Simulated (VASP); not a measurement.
# WSeS under changes of volume

One of the cells (30.995 Å³/atom); the others are scaled copies at fixed shape and fractional positions:

```
W Se S
1.0
     3.18904    0.00000    0.00000
    -1.59452    2.76179    0.00000
     0.00000    0.00000   21.11504
W Se S
2 2 2
Direct
  0.33333 0.66667 0.44869
  0.00000 0.00000 0.15318
  0.00000 0.00000 0.36834
  0.00000 0.00000 0.52889
  0.33333 0.66667 0.22623
  0.33333 0.66667 0.08028
```

| Quantity | Value |
| --- | --- |
| Program | VASP 6.6.1 |
| Functional | LDA |
| Potentials or basis | VASP PAW LDA potentials, release 64 (W_sv, Se, S) |
| Cutoff | 520 eV |
| k mesh | 8 × 8 × 2 |
| Occupations | gaussian, width 0.02 eV |
| Spin | no spin polarisation |

```tsv
volume (Å³/atom)	energy over the lowest point (meV/atom)	gap on the mesh (eV)	largest force (eV/Å)
29.755	16.28	1.43	0.798
30.375	?	?	?
30.995	0.00	1.38	0.004
31.615	3.59	1.35	0.355
32.235	13.95	1.32	0.682
```

What does the run at 30.375 Å³/atom give?

Energy over the lowest point 3.95 meV/atom; gap on the mesh 1.40 eV; largest force 0.383 eV/Å.

Worked out: A Birch-Murnaghan fit of order 2 (a polynomial in V^(-2/3)) to the other rows has its minimum at 31.00 Å³/atom with B0 = V·E''(V) = 97 GPa at fixed shape and positions, which overstates the stiffness. It gives 3.98 meV/atom at 30.375 Å³/atom, against the run's 3.95. A straight line through the other rows of the gap, of slope -1.37 eV per unit of ln V, gives 1.40 eV, against the run's 1.40.

Energies are extrapolated to zero smearing.

Caveats: spin-orbit coupling is left out, which moves the levels of the heavy elements.

A mesh can miss the band edges.

Run times: 5 timed runs behind this (LDA equation of state; inputs of 6 atoms) took 46 to 72 s of wall time each (median 58 s), on 2 MPI ranks of Intel Xeon 6975P-C (Granite Rapids). Launch command: `mpirun -np 2 vasp_std > vasp.out`. The hosts were shared, so the times are rough.
